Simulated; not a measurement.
## Ti3C2 at several levels of theory

One geometry, relaxed with PBE, and single points on it; plane waves with PAW potentials, scalar-relativistic unless the row names spin-orbit coupling. No spin polarisation. Meshes are on the primitive cell of 10 atoms. Gaps are the least over mesh and band path; pressure is positive in compression. Smearing is Gaussian, 0.10 eV.

```xyz
10
Lattice="3.0724 0.0000 0.0000 -1.5362 2.6608 0.0000 0.0000 0.0000 15.1528" Properties=species:S:1:pos:R:3 pbc="T T T"
Ti    0.0000    1.7739   12.7956
Ti    1.5362    0.8869    5.2192
Ti    1.5362    0.8869    2.3572
Ti    0.0000    1.7739    9.9336
Ti    0.0000    0.0000    0.0000
Ti    0.0000    0.0000    7.5764
C     1.5362    0.8869   13.8553
C     0.0000    1.7739    6.2789
C     1.5362    0.8869    8.8739
C     0.0000    1.7739    1.2975
```

| level | cutoff (eV) | k mesh | gap (eV) | pressure (GPa) | rough cost with bands (core-min) |
| --- | --- | --- | --- | --- | --- |
| PBE | 420 | 12×12×4 | 0 | 0.0 | 2.9 |

Problem. What do r2SCAN, PBEsol give on the same cell?

Solution.
| level | cutoff (eV) | k mesh | gap (eV) | pressure (GPa) | rough cost with bands (core-min) |
| --- | --- | --- | --- | --- | --- |
| r2SCAN | 500 | 12×12×4 | 0 | -1.4 | 4 |
| PBEsol | 420 | 12×12×4 | 0 | -5.5 | 2.8 |

Hardware for the timed runs behind this: 2 threads of Arm Neoverse V2. The hosts were shared with other jobs. The program was a development build.
